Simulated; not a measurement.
BCl3 on a (110) slab of InAs (F-43m (No. 216)), 3 planes, outer planes InAs (top) and InAs (bottom), its top face bare, its bottom face closed with H, 1 a cell of 52.8 Å², relaxed and still whole (its atoms last):

```
CELL_PARAMETERS angstrom
8.64386 0.00000 0.00000
0.00000 6.11213 0.00000
0.00000 0.00000 23.75080
ATOMIC_POSITIONS crystal
In 0.25000 0.50000 0.39699
In 0.75000 0.50000 0.39699
As 0.50000 0.25000 0.39699
As 0.00000 0.25000 0.39699
In 0.50132 0.97041 0.48309
In 0.00138 0.01312 0.49319
As 0.75814 0.73779 0.48859
As 0.24458 0.73765 0.48873
In 0.75899 0.44768 0.56979
In 0.24466 0.44686 0.56981
As 0.00161 0.20737 0.59636
As 0.50206 0.21105 0.57585
H 0.25563 0.66678 0.33723
H 0.74477 0.66596 0.33706
H 0.50040 0.11738 0.34296
H 0.00072 0.08700 0.34869
B 0.50279 0.99170 0.64581
Cl 0.68319 0.81325 0.64413
Cl 0.32296 0.81266 0.64444
Cl 0.50347 0.15348 0.70950
```

All numbers below come from DFT PBE+D3(BJ), scalar-relativistic, plane waves, PAW. Cutoff 420 eV; k points 2×3×1 on the computed 20-atom cell (Γ-centred); Gaussian smearing, width 0.10 eV; no spin polarisation. A dipole correction removes the field between periodic images along c.

It binds with 1.13 eV a molecule against the clean slab and the free molecule (no zero-point or thermal terms); its shortest contact is B–As 2.13 Å. Take first-order desorption with no barrier to adsorption, no reaction on the face and an assumed prefactor of 10^13 s⁻¹.

Q: How long does a molecule stay at 573 K?

A: τ = ν⁻¹·exp(E/k_BT) with k_BT = 0.0494 eV: E/k_BT = 22.9, so τ ≈ 9×10^-4 s. At about one hit a site a second (10⁻⁶ mbar) the coverage is near τ × 1 s⁻¹, so a layer needs roughly 1×10^-3 mbar.

Q: Where does its peak lie in a desorption experiment heated at 1 K/s?

A: The peak obeys E/(k_B·T_p²) = (ν/β)·exp(−E/k_BT_p). Solving gives T_p ≈ 404 K (E/k_BT_p = 32.5). An error of 0.1 eV in E moves it by about 36 K, and larger molecules have larger prefactors, which lowers it.

Q: Is this physisorption or chemisorption?

A: The tightest contact, B–As 2.14 Å, is 1.05 times the sum of covalent radii, and deformation and lateral interaction add up to +1.97 eV. This is chemisorption.

The molecule may also break up before it leaves, which wasn't tried.

Wall times, where recorded: PBE+D3(BJ) cell relaxation (2 atoms), 4.5 s on 8 threads; PBE+D3(BJ) single point (3 runs, 4 to 20 atoms), 3.6 to 17 s each on 4 threads; PBE+D3(BJ) relaxation (4 runs, 4 to 20 atoms), 14 s to 8.6 min each on 4 threads. They ran on various AMD EPYC, Arm Neoverse and Intel Xeon processors. Launch command of the longest: `dft run input.yaml --threads 4 --pin off --max-ram 10240MiB --backend cpu --events-out ev --progress --plain --runs-dir out`. The times give a sense of scale, and aren't a controlled comparison. The hosts were shared, and the program was a development build.
